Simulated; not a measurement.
# CdI2: the effect of functional

CdI2:

```xyz
3
Lattice="4.1574 0.0000 0.0000 -2.0787 3.6004 0.0000 0.0000 0.0000 6.7190" Properties=species:S:1:pos:R:3 pbc="T T T"
I     2.0787    1.2001    5.0446
I     0.0000    2.4003    1.6744
Cd    0.0000    0.0000    0.0000
```

The cell isn't the ideal one: volume scaled by 0.94.

Alike in all runs:

| Property | Result |
| --- | --- |
| Program | unnamed code |
| Task | single point |
| Potentials or basis | built-in PAW |
| k mesh | 7 × 7 × 4 |
| Occupations | fermi-dirac, width 0.05 eV |
| Spin | no spin polarisation |

Question: One run gave: gap on the mesh 2.47 eV; pressure 4.6 GPa; largest force 0.51 eV/Å. Which functional did it use?
A. LDA
B. r2SCAN
C. PBEsol
D. PBE

Answer: D.

| functional | cutoff | gap on the mesh (eV) | pressure (GPa) | largest force (eV/Å) |
| --- | --- | --- | --- | --- |
| LDA | 420 eV (not typed: the program's choice for these potentials) | 2.28 | 0.4 | 0.13 |
| PBE | 420 eV (not typed: the program's choice for these potentials) | 2.47 | 4.6 | 0.51 |
| PBEsol | 420 eV (not typed: the program's choice for these potentials) | 2.38 | 2.0 | 0.28 |
| r2SCAN | 500 eV (not typed: the program's choice for these potentials) | 2.92 | 3.9 | 0.45 |

Caveats: odd divisions of the mesh miss points on the zone boundary, where band edges often lie, so the gap on the mesh can be too wide; spin-orbit coupling is left out, which moves the levels of the heavy elements; the PAW data sets come from PBE, with cores solved anew for the run's functional, which leaves a small shift of forces and pressure (some runs); this functional lacks dispersion, which binds the layers, so the pressure and a relaxed spacing across them are unreliable (some runs).

A k mesh can miss the band edges.

Wall-clock times with 3 atoms in the input: PBEsol single point, 4.2 s; PBE single point, 4.3 s; LDA single point, 4.6 s; r2SCAN single point, 6.6 s. They ran on 2 threads of Intel Xeon at 2.7 GHz. Launch command: `dft run input.yaml --threads 2 --pin off --max-ram 5632MiB --backend cpu --events-out ev --progress --plain --runs-dir out`. The times give a sense of scale, and aren't a controlled comparison. The hosts were shared, and the program was a development build.
